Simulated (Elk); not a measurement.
**CdSe under changes of volume**

One of the cells (28.942 Å³/atom); the others are scaled copies at fixed shape and fractional positions:

```xyz
2
Lattice="0.0000 3.0703 3.0703 3.0703 0.0000 3.0703 3.0703 3.0703 0.0000" Properties=species:S:1:pos:R:3 pbc="T T T"
Cd    0.0000    0.0000    0.0000
Se    1.5351    1.5351    1.5351
```

Measurements of this composition are mostly on another form, of space group No. 186.

```yaml
Program: Elk 11.2.3 (patched build)
Functional: PBEsol
Potentials_or_basis: APW+lo converged
rgkmax: 10
k_mesh: 8 × 8 × 8
Occupations: fermi-dirac, width 0.05 eV
Spin: no spin polarisation
```

```csv
volume (Å³/atom),energy over the lowest point (meV/atom),gap on the mesh (eV)
27.206,4.98,0.54
27.784,0.40,0.50
28.363,0.00,0.46
28.942,?,?
29.521,9.88,0.38
30.100,19.42,0.35
30.679,31.52,0.31
```

Question: What does the run at 28.942 Å³/atom give?

Answer: Energy over the lowest point 3.31 meV/atom; gap on the mesh 0.42 eV.

Worked out: A Birch-Murnaghan fit of order 3 (a polynomial in V^(-2/3)) to the other rows has its minimum at 28.13 Å³/atom with B0 = V·E''(V) = 52 GPa and B' = 4.8. It gives 3.30 meV/atom at 28.942 Å³/atom, against the run's 3.31. A straight line through the other rows of the gap, of slope -1.91 eV per unit of ln V (its deformation potential), gives 0.42 eV, against the run's 0.42.

Energies are extrapolated to zero smearing.

Caveats: some core charge leaks from the spheres.

Spin-orbit coupling on Cd, Se is left out.

Cost: 7 timed runs behind this (PBEsol equation of state; inputs of 2 atoms) needed 69 to 85 s of wall time each (median 77 s), on 4 threads of Arm Neoverse V2. Launch command: `OMP_NUM_THREADS=4 elk`. The hosts were shared, so the times are rough.
